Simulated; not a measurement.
# TePt: stiffness from a series of strains

```xyz
4
Lattice="4.1110 0.0000 0.0000 -2.0555 3.5602 0.0000 0.0000 0.0000 5.4460" Properties=species:S:1:pos:R:3 pbc="T T T"
Te    0.0000    2.3735    1.3615
Te    2.0555    1.1867    4.0845
Pt    0.0000    0.0000    0.0000
Pt    0.0000    0.0000    2.7230
```

Atoms are numbered in the order listed.

The geometry is COD entry 1523756, unchecked; take it as a test cell.

No spin–orbit coupling, which matters for the heavy atoms here.

These are results of DFT, LDA, all-electron LAPW, scalar-relativistic, not measurements.

The runs use a Γ-centred 9×9×6 k mesh, Fermi–Dirac smearing of 0.05 eV, basis error target 1 meV/atom, no spin polarisation.

The strain is applied along the Cartesian axes of the cell as listed (the other components stay zero). Fractional coordinates are held (clamped ions).

σ is the change of stress from the unstrained cell, whose pressure is 8.63 GPa (positive in compression); in σ tension is positive, so slopes are stress–strain coefficients at that pressure. In a metal the k mesh adds noise.

Only quantities that a quadratic follows smoothly over the whole series are listed; rougher ones are left out.

```tsv
εxx = εyy	σzz (GPa)	σxx (GPa)
-0.0200	-6.42	-9.05
0.0000	0.00	0.00
0.0100	2.67	3.88
0.0200	5.02	7.37
```

Question: Fit the series and read off the stiffness at zero strain.

Answer: Least-squares fits y = p0 + p1 x + p2 x² to the rows give σzz (GPa): p1 = 286, p2 = -1700; σxx (GPa): p1 = 410, p2 = -2100. So C13 + C23 = 286 GPa and C11 + C12 = 410 GPa, for these axes.

Question: One run, at εxx = εyy = -0.0100, is withheld. Predict its row.

Answer: The fits give -3.04, -4.32; the run gave -3.01, -4.30.

Timing: 5 timed runs behind this (inputs of 4 atoms) took 72 s to 1.8 min of wall time each (median 1.7 min), on one thread of Arm Neoverse V2 or Intel Xeon 6975P-C (Granite Rapids). Launch command: `dft run input.yaml --threads 1 --pin off --max-ram 4096MiB --backend cpu --events-out ev --progress --plain --runs-dir out`. The hosts were shared, so the times are rough. The program was a development build.
